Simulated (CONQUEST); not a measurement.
# SrPb under changes of volume

One of the cells (35.656 Å³/atom); the others are scaled copies at fixed shape and fractional positions:

```
Pb Sr
1.0
     4.64800    0.00000    0.00000
     0.00000    5.01800    0.00000
     0.00000    0.00000   12.23000
Pb Sr
4 4
Direct
  0.25000 0.00000 0.57800
  0.25000 0.50000 0.07800
  0.75000 0.00000 0.42200
  0.75000 0.50000 0.92200
  0.25000 0.00000 0.86800
  0.25000 0.50000 0.36800
  0.75000 0.00000 0.13200
  0.75000 0.50000 0.63200
```

- Program: CONQUEST 1.3
- Functional: PBE
- Potentials or basis: PseudoDojo NC PBE, DZP, grid of 48 × 48 × 120 points
- k mesh: 6 × 6 × 3
- Occupations: fermi-dirac, width 0.05 eV
- Spin: no spin polarisation

| volume (Å³/atom) | energy over the lowest point (meV/atom) | pressure (GPa) | largest force (eV/Å) |
| --- | --- | --- | --- |
| 33.517 | 70.22 | 5.2 | 1.204 |
| 34.230 | 49.35 | 4.3 | 1.094 |
| 34.943 | ? | ? | ? |
| 35.656 | 19.31 | 2.5 | 0.896 |
| 36.369 | 9.89 | 1.8 | 0.831 |
| 37.082 | 3.57 | 1.1 | 0.736 |
| 37.795 | 0.00 | 0.5 | 0.656 |

What does the run at 34.943 Å³/atom give?

Energy over the lowest point 32.31 meV/atom; pressure 3.4 GPa; largest force 0.991 eV/Å.

Worked out: A Birch-Murnaghan fit of order 3 (a polynomial in V^(-2/3)) to the other rows has its minimum at 38.37 Å³/atom, just outside them, with B0 = V·E''(V) = 30 GPa and B' = 3.7 at fixed shape and positions, which overstates the stiffness. It gives 32.44 meV/atom at 34.943 Å³/atom, against the run's 32.31, and -dE/dV = 3.3 GPa, against 3.4.

Energies are extrapolated to zero smearing.

Caveats: the basis of atomic orbitals isn't converged, which shifts pressures, moduli and gaps; forces of over 1 eV/Å show positions far from the minimum, so gaps and moduli don't describe the material at rest (some runs).

Run times: 7 timed runs behind this (PBE equation of state) took 6 to 8.5 min of wall time each (median 7.3 min), on one thread of AMD EPYC 7571. Launch command: `OMP_NUM_THREADS=1 Conquest`. The hosts were shared, so the times are rough.
